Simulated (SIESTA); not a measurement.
The system is BaFeO3.

```
Ba Fe O
1.0
     4.02000    0.00000    0.00000
     0.00000    4.02000    0.00000
     0.00000    0.00000    4.02000
Ba Fe O
1 1 3
Cartesian
  0.0000 0.0000 0.0000
  2.0100 2.0100 2.0100
  2.0100 0.0000 2.0100
  0.0000 2.0100 2.0100
  2.0100 2.0100 0.0000
```

Base run:

- Program: SIESTA 5.4.2
- Functional: PBEsol
- Potentials or basis: PseudoDojo 0.4 standard (PBEsol files)
- Basis: DZP (energy shift 0.003 Ry; two zetas on semicore shells; d shell added on Ba)
- Grid cutoff: 800 Ry
- Energy shift: 0.003 Ry
- k mesh: 7 × 7 × 7
- Occupations: fermi-dirac, width 0.05 eV
- Spin: collinear spin, ferromagnetic start
- Starting moments: [0.0, 3.0, 0.0, 0.0, 0.0] μB

Its results: band gap on the k mesh none (metal or under the smearing width); pressure -10.4 GPa; net moment 3.88 μB per cell; site moments Ba -0.01; Fe +3.25; O +0.21 μB.

Task: The run is repeated on the same cell with these changes: functional from PBEsol to vdW-DF-cx; potentials or basis from PseudoDojo 0.4 standard (PBEsol files) to PseudoDojo 0.4 standard (PBE files). What comes out?

Result: Band gap on the k mesh none (metal or under the smearing width); pressure -9.1 GPa; net moment 3.86 μB per cell; site moments Ba -0.00; Fe +3.20; O +0.22 μB.

Caveats: this set's barium file shifts pressures by up to 1 GPa against other sets; short orbitals over semicore shells can move pressures by several GPa; the basis of atomic orbitals isn't converged, which shifts pressures, moduli and gaps; a cell with one magnetic atom can't hold antiferromagnetic order, which such compounds often take; semilocal functionals often make such compounds metallic where correlation or magnetic order opens a gap, which also shifts bond lengths; the potentials were made for another functional, which shifts forces and pressure (some runs); spin-orbit coupling is left out, which moves the levels of the heavy elements (some runs).

Wall time of the runs with 5 atoms in the input: PBEsol single point, 4.2 min on one thread of Arm Neoverse V1; vdW-DF-cx band structure, 16 min on one thread of Intel Xeon at 2.5 GHz (Skylake/Cascade Lake). Launch command of the longer: `siesta BaFeO3.fdf > BaFeO3.out 2>&1`. The times give a sense of scale, and aren't a controlled comparison. The hosts were shared, so the times are rough.
